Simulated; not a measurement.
# Energy ranking of GeAs2 structures

The calculation used DFT PBE, scalar-relativistic, plane waves, PAW. Settings: cutoff 420 eV, Γ-centred meshes no coarser than 0.19 Å⁻¹ for metals and 0.3 Å⁻¹ for insulators (2π included), Gaussian smearing.

All energies are static (0 K, no zero-point motion). Only the structures computed here compete, so a lower one can exist. The k mesh leaves about 4 meV/atom of noise in metals. No dispersion correction is applied, so the spacing between layers, chains or molecules is poorly fixed, and with it the volume and density (GeAs2 Pbam). No run is spin-polarised.

```json
{"#": "1", "started from": "database cell", "space group": "Pbam (No. 55)", "atoms": "24", "V (Å³/atom)": "26.1", "ΔE (meV/atom)": "0", "gap on mesh (eV)": "0.73"}
{"#": "2", "started from": "sites of a reported YCd2 cell, changed", "space group": "P6/mmm (No. 191)", "atoms": "3", "V (Å³/atom)": "19.8", "ΔE (meV/atom)": "405", "gap on mesh (eV)": "0.00"}
{"#": "3", "started from": "cubic Laves (C15) type", "space group": "Fd-3m (No. 227)", "atoms": "6", "V (Å³/atom)": "20.7", "ΔE (meV/atom)": "559", "gap on mesh (eV)": "0.00"}
```

The lowest structure: Space group Pbam (No. 55), orthorhombic, a = 10.704 Å, b = 15.508 Å, c = 3.774 Å. Ge on Wyckoff site g (4 atoms of the primitive cell) is coordinated by 4 As at 2.47–2.49 Å; Ge on Wyckoff site h (4 atoms of the primitive cell) has 4 As at 2.48–2.54 Å; around As on Wyckoff site g (4 atoms of the primitive cell) lie 3 Ge at 2.47–2.48 Å; As on Wyckoff site g (4 atoms of the primitive cell) is coordinated by 1 Ge at 2.49 Å and 2 As at 2.52 Å; around As on Wyckoff site h (4 atoms of the primitive cell) lie 2 As at 2.52 Å and 1 Ge at 2.54 Å. Its energy against the elements is -0.051 eV/atom. The zero of energy is the lowest elemental structures computed at the same level; no fitted shifts are applied.

```cif
data_structure
_symmetry_space_group_name_H-M 'Pbam'
_symmetry_Int_Tables_number 55
_cell_length_a 10.7044
_cell_length_b 15.5081
_cell_length_c 3.7741
_cell_angle_alpha 90.000
_cell_angle_beta 90.000
_cell_angle_gamma 90.000
_cell_volume 626.51
loop_
_atom_site_label
_atom_site_type_symbol
_atom_site_symmetry_multiplicity
_atom_site_Wyckoff_symbol
_atom_site_fract_x
_atom_site_fract_y
_atom_site_fract_z
_atom_site_occupancy
Ge1 Ge 4 g 0.57041 0.84937 0.00000 1
Ge2 Ge 4 h 0.78432 0.72696 0.50000 1
As1 As 4 g 0.64000 0.69756 0.00000 1
As2 As 4 g 0.75604 0.94629 0.00000 1
As3 As 4 h 0.87634 0.87763 0.50000 1
As4 As 4 h 0.93605 0.60509 0.50000 1
```

The second: Space group P6/mmm (No. 191), hexagonal, a = 4.951 Å, c = 2.794 Å. Ge has 2 Ge at 2.79 Å and 12 As at 3.18 Å; around As lie 5 As at 2.79–2.86 Å and 6 Ge at 3.18 Å.

Cost: 7 of the runs behind this (inputs of 2 to 24 atoms) took 1.4 s to 8.3 min of wall time each (median 32 s), on 1 to 4 threads of Arm Neoverse V2 or Intel Xeon 6975P-C (Granite Rapids), where recorded. Launch command of the longest: `dft run input.yaml --threads 4 --pin off --max-ram 10240MiB --backend cpu --events-out ev --progress --plain --runs-dir out`. Some hosts were shared, and the program was a development build.
